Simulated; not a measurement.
## ZnO: zone-centre modes

Computed with an electronic-structure code, DFT PBEsol, scalar-relativistic, plane waves, PAW. The runs took a 420 eV cutoff, a Γ-centred 10×10×8 mesh and Gaussian smearing (0.05 eV). No spin polarisation.

The starting cell (relaxed at this level; this zinc-blende form isn't the usual structure):

```
CELL_PARAMETERS angstrom
0.00000 -2.27437 -2.27437
0.00000 2.27437 -2.27437
4.54873 0.00000 0.00000
ATOMIC_POSITIONS crystal
Zn 0.50000 0.50000 0.50000
Zn 0.00000 0.00000 0.00000
O 0.00000 0.50000 0.25000
O 0.50000 0.00000 0.75000
```

Harmonic modes by finite displacements of 0.02 Å, without the LO–TO term. The cell doubles the primitive one, so its zone centre also holds the primitive cell's point q = (0, 1/2, 1/2).

Problem. At this geometry, is the structure stable against these modes?

Solution. Yes: no mode is imaginary beyond 10 cm⁻¹, and only the three translations lie near zero.

Problem. List the wavenumbers in cm⁻¹.

Solution. 0, 0, 0, 123, 123, 260, 381, 381, 381, 466, 466, 529.

Cost: 1 run of about 1.7 core-minutes, on Arm Neoverse V1 (shared hosts).